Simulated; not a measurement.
## TaP: equation of state with PBEsol

The system is TaP.

```
Ta P
1.0
    -1.66250    1.66250    5.70070
     1.66250   -1.66250    5.70070
     1.66250    1.66250   -5.70070
Ta P
2 2
Direct
  0.74958 0.74958 0.00000
  0.49958 0.99958 0.50000
  0.16642 0.16642 0.00000
  0.91642 0.41642 0.50000
```

The cell is a database's computed one.

```yaml
Program: an electronic-structure code
Task: equation of state
Functional: PBEsol
Potentials_or_basis: all-electron LAPW, scalar-relativistic
Basis_error_allowed: 0.002 eV/atom
k_mesh: 11 × 11 × 11
Occupations: fermi-dirac, width 0.05 eV
Spin: no spin polarisation
```

```json
{"Equilibrium volume": "15.44 Å³/atom", "Bulk modulus at fixed shape and positions": "219 GPa", "Pressure derivative of the bulk modulus": "4.2"}
```

Energy against volume, from the lowest point:
| volume (Å³/atom) | energy (meV/atom) |
| --- | --- |
| 14.811 | 19.08 |
| 15.126 | 4.63 |
| 15.441 | 0.00 |
| 15.756 | 4.19 |
| 16.071 | 16.31 |
| 16.386 | 35.57 |
| 16.702 | 61.23 |

All runs of the series together: 13 min on 2 threads of Arm Neoverse V2, on a shared host.

Caveat: the cell was scaled at fixed shape and fractional positions, which overstates the stiffness of a crystal with free parameters, most of all of layers and chains. The run has no spin-orbit coupling, so splittings on Ta are missing.
